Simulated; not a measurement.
Crystal: ZrO2.

```
Zr O
1.0
     5.26000    0.00000    0.00000
     0.00000    5.06800    0.00000
     0.00000    0.00000    5.07700
Zr O
4 8
Direct
  0.53000 0.73300 0.25000
  0.47000 0.26700 0.75000
  0.03000 0.26700 0.25000
  0.97000 0.73300 0.75000
  0.72900 0.46300 0.50000
  0.27100 0.53700 0.00000
  0.22900 0.53700 0.50000
  0.77100 0.46300 0.00000
  0.86100 0.93200 0.39400
  0.13900 0.06800 0.89400
  0.36100 0.06800 0.39400
  0.63900 0.93200 0.89400
```

Measurements of this composition are mostly on another form, of space group No. 14.

* Program: an electronic-structure code
* Task: relaxation of cell and atoms
* Functional: PBE
* Dispersion: D3(BJ)
* Potentials or basis: built-in PAW
* Cutoff: 420 eV (not typed: the program's choice for these potentials)
* k mesh: 5 × 5 × 5
* Occupations: fermi-dirac, width 0.05 eV
* Spin: no spin polarisation

At the start: volume 11.28 Å³/atom.

Task: How do energy, volume and symmetry change on relaxing?

Result: It ends after 9 steps and the volume is 11.38 Å³/atom (+0.9 %); space group Pca2_1 (No. 29, to 0.05 Å).

The path:
```tsv
step	energy change (eV)	largest force (eV/Å)	volume (Å³)
1	0.0000	0.2383	135.34
2	-0.0147	0.1013	136.94
3	-0.0186	0.0707	136.78
4	-0.0202	0.0981	136.50
5	-0.0223	0.0213	136.41
6	-0.0222	0.0021	136.47
7	-0.0273	0.0022	136.47
8	-0.0271	0.0006	136.52
9	-0.0273	0.0006	136.52
```

Final structure:
```
Zr O
1.0
     5.28554    0.00000    0.00000
     0.00000    5.06985    0.00000
     0.00000    0.00000    5.09474
Zr O
4 8
Direct
  0.53108 0.73318 0.25248
  0.46892 0.26682 0.75248
  0.03108 0.26682 0.25248
  0.96892 0.73318 0.75248
  0.73080 0.46198 0.50032
  0.26920 0.53802 0.00032
  0.23080 0.53802 0.50032
  0.76920 0.46198 0.00032
  0.86728 0.93060 0.39120
  0.13272 0.06940 0.89120
  0.36728 0.06940 0.39120
  0.63272 0.93060 0.89120
```

Caveat: the plane-wave basis is chosen anew once the cell has moved, so the energies of steps on either side of that aren't comparable; the pressure holds a Pulay correction of +0.7 GPa for the finite cutoff.

Run time: the PBE+D3(BJ) cell relaxation behind this (12 atoms in its input) needed 52 s on 4 threads of Arm Neoverse V2, with a peak memory of 0.55 GiB. Launch command: `dft run input.yaml --threads 4 --pin off --max-ram 11264MiB --backend cpu --events-out ev --progress --plain --runs-dir out`. The host was shared with other jobs. The program was a development build.
